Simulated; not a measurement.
What Y2Cl3 must beat in the Y–Cl system

Method: DFT PBE, scalar-relativistic, plane waves, PAW. Settings: cutoff 420 eV, Γ-centred meshes spaced at most about 0.3 Å⁻¹, and about 0.25 Å⁻¹ or finer for metals (2π included), Gaussian smearing. No spin polarisation.

Energies over the elements count from the elements' standard structures at the same level (Cl₂ as a molecule), with no fitted energy shifts.

Temperature and zero-point effects are left out. The k mesh leaves some 4 meV/atom of noise in the energy of each metallic cell. Weakly bound directions are ill-defined at this level, which has no dispersion term (YCl R-3m, YCl3 C2/m).

The table holds the lowest structure computed at each composition within 0.1 eV/atom of the hull, and the phase in question; other known phases may be missing.

```csv
phase,form,source,x(Cl),ΔE_f (eV/atom)
Y,element,-,0.0000,0.000
YCl,R-3m,COD,0.5000,-1.500
Y2Cl3,C2/m,Materials Project,0.6000,?
YCl3,C2/m,COD,0.7500,-2.357
Cl₂ gas,element,-,1.0000,0.000
```

Task: Below what formation energy would Y2Cl3 be stable against the other rows?

Result: The lowest mixture at x = 0.6000 joins Y (x = 0.0000) and YCl3 (x = 0.7500). The lever rule gives a share t = (0.6000 − 0.0000)/(0.7500 − 0.0000) = 0.800 of the atoms in YCl3, so the tie line stands at 0.000 + 0.800 × (-2.357 − (0.000)) = -1.886 eV/atom.

Task: What does the calculation give, and what follows?

Result: The cell (C2/m; a = 15.996 Å, b = 3.851 Å, c = 10.425 Å, β = 120.4°) has -1.906 eV/atom, 20 meV/atom below the line. So it is stable against the phases computed.
